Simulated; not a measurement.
## LDA, PBE, PBEsol and r²SCAN on LaN

```yaml
crystal:
  lattice:
    - [0.00000, 2.65030, 2.65030]
    - [2.65030, 0.00000, 2.65030]
    - [2.65030, 2.65030, 0.00000]
  atoms:
    - { symbol: La, position: [0.00000, 0.00000, 0.00000] }
    - { symbol: N, position: [0.50000, 0.50000, 0.50000] }
```

Atom numbers follow the list: La1, N2.

Conventional cell: a = 5.301 Å, b = 5.301 Å, c = 5.301 Å, α = 90.00°, β = 90.00°, γ = 90.00°. Around La (atom 1) lie 6 N at 2.65 Å. N (atom 2) is surrounded by 6 La at 2.65 Å.

The cell is the one relaxed in the Materials Project (mp-256), not relaxed further here; entries there can be hypothetical.

Spin–orbit coupling is left out, though it moves levels of the heavy atoms by tenths of an eV or more.

One fixed cell is solved with several functionals by all-electron LAPW, scalar-relativistically. A positive pressure means that the functional wants a larger cell.

Sampling and basis: a Γ-centred 12×12×12 k mesh, Fermi–Dirac smearing of 0.05 eV, basis error target 0.5 meV/atom, no spin polarisation.

Gaps under 0.4 eV may close at points that the mesh misses.

(1) One of the runs gave P (GPa) = -3.41, gap over the k mesh and a high-symmetry path (eV) = none, lowest level at Γ above −25 eV, from the valence-band top or, without a gap, the Fermi level (eV) = -14.21. Which setting was it?
A. PBE
B. PBEsol
C. LDA
D. r²SCAN

## Answers

(1) B. The full set:
| setting | P (GPa) | gap over the k mesh and a high-symmetry path (eV) | lowest level at Γ above −25 eV, from the valence-band top or, without a gap, the Fermi level (eV) |
| --- | --- | --- | --- |
| r²SCAN | 0.38 | 0.19 | -14.90 |
| LDA | -6.01 | none | -14.20 |
| PBEsol | -3.41 | none | -14.21 |
| PBE | 0.72 | none | -14.31 |

Run times: 4 timed runs behind this (inputs of 2 atoms) needed 16 to 20 s of wall time each, on one thread (processor not recorded). Launch command of the longest: `dft run input.yaml --threads 1 --pin off --max-ram 2048MiB --backend cpu --events-out ev --progress --plain --runs-dir out`. The program was a development build.
